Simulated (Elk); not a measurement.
**Density of states of Na**

```yaml
crystal:
  lattice:
    - [-2.10403, 2.10403, 2.10403]
    - [2.10403, -2.10403, 2.10403]
    - [2.10403, 2.10403, -2.10403]
  atoms:
    - { symbol: Na, position: [0.00000, 0.00000, 0.00000] }
```

The cell is the one relaxed in the Materials Project (mp-127), not relaxed further here; entries there can be hypothetical.

All numbers below come from DFT, PBE, all-electron APW+lo, Dirac cores, scalar-relativistic bands (Elk 11.2.3 with local patches).

Numerical set-up: a Γ-centred 11×11×11 k mesh, Fermi–Dirac smearing of 0.0544 eV, R·Kmax = 8 on the mean sphere radius, lmax = 10, no spin polarisation; Elk's stock basis has no local orbital for empty d or f shells, so empty levels can lie too high; no run of a second program bears this one out, and levels, gaps and moments can depend on Elk's basis and start.

States per eV and cell, averaged over 0.4 eV, from -3.6 to 3.9 eV, with energies (bin centres) from the Fermi level; empty bins are left out. The partial columns, the largest 3 alone, are parts inside the muffin-tin spheres by angular momentum, or the part between the spheres (interstitial), summed over atoms of an element.

```csv
E (eV),total,interstitial,Na s,Na p
-3.5,0.01,0.00,0.00,0.00
-3.1,0.07,0.06,0.01,0.00
-2.7,0.17,0.15,0.02,0.00
-2.3,0.23,0.20,0.03,0.00
-2.0,0.28,0.25,0.03,0.01
-1.6,0.32,0.28,0.03,0.01
-1.2,0.36,0.32,0.03,0.01
-0.8,0.40,0.35,0.03,0.01
-0.4,0.44,0.39,0.03,0.02
0.0,0.50,0.44,0.03,0.02
0.4,0.60,0.53,0.03,0.03
0.7,0.61,0.54,0.03,0.04
1.1,0.51,0.45,0.02,0.03
1.5,0.43,0.38,0.02,0.03
1.9,0.47,0.41,0.03,0.02
2.3,0.69,0.60,0.04,0.03
2.7,0.74,0.66,0.03,0.04
3.1,0.63,0.56,0.03,0.04
3.4,0.64,0.56,0.03,0.04
3.8,0.69,0.61,0.03,0.04
```

Timing: the Elk run behind this took 15 s of wall time on one thread (processor not recorded).
